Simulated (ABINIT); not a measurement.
**ScS: equation of state with BP86**

ScS:

```
Sc S
1.0
     0.00000    2.58300    2.58300
     2.58300    0.00000    2.58300
     2.58300    2.58300    0.00000
Sc S
1 1
Direct
  0.50000 0.50000 0.50000
  0.00000 0.00000 0.00000
```

| Item | Value |
| --- | --- |
| Program | ABINIT 10.8.3 (patched build) |
| Task | equation of state |
| Functional | BP86 |
| Potentials or basis | JTH PAW PBE v2.0 |
| Cutoff | 544 eV |
| k mesh | 9 × 9 × 9 |
| Occupations | fermi-dirac, width 0.05 eV |
| Spin | no spin polarisation |

```json
{
  "Equilibrium volume": "17.86 Å³/atom",
  "Bulk modulus": "99 GPa",
  "Pressure derivative of the bulk modulus": "4.2"
}
```

Energy against volume, from the lowest point:
```csv
volume (Å³/atom),energy (meV/atom)
16.199,56.29
16.544,34.08
16.889,17.87
17.233,7.18
17.578,1.42
17.923,0.00
18.267,2.77
```

Wall time 120 s on 1 thread of Arm Neoverse V1 (shared host), peak memory 0.15 GiB.

Caveat: pressures at fixed basis lie under the slope of the energies; the PAW data sets were made with another functional, which shifts forces and pressure a little. Zero-point motion and thermal expansion aren't in these numbers.
